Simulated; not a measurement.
Runs of the program on ScGa3. Symmetry: Pm-3m, No. 221, cubic system. The conventional cell has a = 4.095 Å, b = 4.095 Å, c = 4.095 Å, α = 90.00°, β = 90.00°, γ = 90.00°. Ga (site symmetry 4/mmm) has 8 Ga at 2.90 Å and 4 Sc at 2.90 Å as nearest neighbours. Sc (site symmetry m-3m) has 12 Ga at 2.90 Å as nearest neighbours.

```csv
level,cutoff (eV),gap on the mesh (eV),pressure (GPa),relaxed volume (Å³/atom)
RPBE,420,none,0.0,18.19
PBEsol,420,none,0.0,(b)
PBE,420,none,0.0,17.54
BLYP,420,none,0.0,18.88
revPBE,420,none,0.0,18.01
LDA,420,none,0.0,(a)
r2SCAN,500,none,0.0,16.87
```

Alike in all rows: task relaxation of cell and atoms; potentials or basis built-in PAW; no spin polarisation; cell relaxed; k mesh 7 × 7 × 7; smearing fermi-dirac 0.05 eV.

Task: Fill in the values left out.

Result: (a) 15.91; (b) 16.54.

Caveats: the plane-wave basis is chosen anew once the cell has moved, so the energies of steps on either side of that aren't comparable; the PAW data sets come from PBE, with cores solved anew for the run's functional, which leaves a small shift of forces and pressure (some runs).

A k mesh can miss the band edges, and the runs leave out spin-orbit coupling on Ga.

A gap of «none» marks a metal or a gap under the smearing width.

Wall times with 4 atoms in the input: PBE cell relaxation, 2.8 s; RPBE cell relaxation, 3.3 s; PBEsol cell relaxation, 3.3 s; LDA cell relaxation, 3.4 s; revPBE cell relaxation, 3.5 s; BLYP cell relaxation, 3.9 s; r2SCAN cell relaxation, 5.8 s. They ran on 2 threads of AMD EPYC 9R45 (Zen 5). Each time covers all that its run computed. The hosts were shared, and the program was a development build.
